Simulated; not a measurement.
## H2SeO4: field gradients at two levels of theory

Cell: a computed structure from the Materials Project (it need not be an observed phase), taken as it stands.

```
H Se O
1.0
     8.46232    0.00000    0.00000
     0.00000    4.74622    0.00000
    -0.08006    0.00000    9.25359
H Se O
8 4 16
Direct
  0.02651 0.59767 0.20855
  0.97349 0.09767 0.79145
  0.71382 0.52645 0.99212
  0.28618 0.02645 0.00788
  0.78117 0.51285 0.49886
  0.21883 0.01285 0.50114
  0.52474 0.94492 0.29573
  0.47526 0.44492 0.70427
  0.71835 0.09245 0.88303
  0.28165 0.59245 0.11697
  0.78087 0.94565 0.38884
  0.21913 0.44565 0.61116
  0.63401 0.24516 0.74413
  0.36599 0.74516 0.25587
  0.86616 0.79023 0.25278
  0.13384 0.29023 0.74722
  0.62837 0.82359 0.95671
  0.37163 0.32359 0.04329
  0.87121 0.21204 0.46607
  0.12879 0.71204 0.53393
  0.76454 0.33671 0.01724
  0.23546 0.83671 0.98276
  0.72872 0.70139 0.52097
  0.27128 0.20139 0.47902
  0.90128 0.95375 0.83708
  0.09872 0.45375 0.16292
  0.60042 0.08991 0.33677
  0.39958 0.58991 0.66323
```

Atoms are numbered from 1 in the order listed; like atoms form one site, named after its first atom.

First run. Level of theory: DFT, PBE, plane waves and PAW, scalar-relativistic, 420 eV cutoff, Γ-centred 3×5×3 k-points, Fermi–Dirac smearing 0.02 eV.

| site | atom | V_zz (10²¹ V/m²) | η |
| --- | --- | --- | --- |
| H1 | 1 | 2.78 | 0.15 |
| H3 | 3 | 2.40 | 0.16 |
| H5 | 5 | 2.48 | 0.16 |
| H7 | 7 | 2.76 | 0.15 |
| Se9 | 9 | -8.23 | 0.53 |
| Se11 | 11 | -8.37 | 0.54 |
| O13 | 13 | 19.04 | 0.10 |
| O15 | 15 | 19.04 | 0.09 |
| O17 | 17 | 19.26 | 0.13 |
| O19 | 19 | 19.29 | 0.12 |
| O21 | 21 | 16.13 | 0.87 |
| O23 | 23 | 16.05 | 0.89 |
| O25 | 25 | 16.10 | 0.95 |
| O27 | 27 | 16.11 | 0.94 |

Second run. The same atoms and settings, except that the functional is r2SCAN and the cutoff is 500 eV.

Q: Given the first result, estimate the second.

A: 

```tsv
site	atom	V_zz	η	change of V_zz
H1	1	2.68	0.16	-0.10
H3	3	2.30	0.18	-0.10
H5	5	2.38	0.17	-0.10
H7	7	2.66	0.16	-0.10
Se9	9	-9.24	0.54	-1.01
Se11	11	-9.40	0.55	-1.03
O13	13	19.68	0.10	+0.64
O15	15	19.68	0.09	+0.64
O17	17	19.90	0.11	+0.64
O19	19	19.94	0.11	+0.65
O21	21	16.75	0.86	+0.62
O23	23	16.66	0.88	+0.61
O25	25	16.66	0.94	+0.56
O27	27	16.66	0.94	+0.55
```

The largest change of V_zz is on Se11, from -8.37 to -9.40. In per cent, |V_zz| changes by -4 on H, +12 on Se, +3 to +4 on O (all sites that start above 0.5).

For the first run: The largest force is 0.4 eV/Å, so the atoms aren't at the calculated equilibrium and relaxing them would move these values.
For the second run: At this cell the r2SCAN pressure is -5 GPa, so with r2SCAN the cell would shrink if it were relaxed. The entry's cell may itself be off. The largest force is 1.1 eV/Å, so the atoms aren't at the calculated equilibrium and relaxing them would move these values.

Of two timed runs behind this (inputs of 28 atoms), the shorter needed 1.9 min of wall time and the longer 4 min, on one thread of Arm Neoverse V1. Launch command: `dft run input.yaml --threads 1 --pin off --max-ram 2560MiB --backend cpu --events-out ev --progress --plain --runs-dir out`. The hosts were shared, so the times are rough. The program was a development build.
